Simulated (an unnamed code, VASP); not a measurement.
Zr5O8 (a cell with a defect) in VASP and in the unnamed code

```xyz
13
Lattice="-3.5916 -3.5916 0.0000 3.5916 -3.5916 0.0000 0.0000 0.0000 5.1790" Properties=species:S:1:pos:R:3 pbc="T T T"
Zr    0.0215   -3.5926   -0.0217
Zr    1.8180   -1.7965    2.5535
Zr    0.0214   -0.0011   -0.0225
Zr   -1.7737   -1.7966    2.6205
Zr   -1.7746   -1.7970    0.0727
O     1.8172   -3.5961    1.3082
O     1.8171   -3.5878    3.9193
O     0.0181   -1.7971    1.3084
O     0.0264   -1.7969    3.9195
O    -1.7745   -3.5892    1.3081
O    -1.7742   -3.5975    3.9193
O     0.0252   -5.3886    1.3082
O     0.0164   -5.3884    3.9195
```

Alike in both runs: functional PBE; k mesh 2 × 2 × 2; occupations gaussian, width 0.05 eV; no spin polarisation.

The unnamed code relaxed the structure, and its values are those at the end. VASP's run is a single point on that final structure, the one shown.

|  | VASP | unnamed code |
| --- | --- | --- |
| version | VASP 6.6.1 | unnamed code |
| potentials or method | VASP PAW PBE potentials, release 64 (Zr_sv, O) | scalar-relativistic, plane waves, PAW |
| plane-wave cutoff (eV) | 520 | 420 |
| valence electrons in the cell | 108 | 108 |

```tsv
	VASP	unnamed code	unnamed code less VASP
rms of the force components (eV/Å)	0.012	0.002	-0.0092
```

Caveats: the k mesh is coarse (spacing up to 0.62 Å⁻¹), so the values aren't converged.

Time and hardware:

- unnamed code: 30 s of wall time on 1 thread of an Arm Neoverse V2, started by `dft run input.yaml --threads 1 --pin off --max-ram 3072MiB --backend cpu --events-out ev --progress --plain --runs-dir out`.

Each time is that of a single run on a shared host, so it is rough. The unnamed code's time covers its whole relaxation, of 9 steps. The unnamed code was a development build.
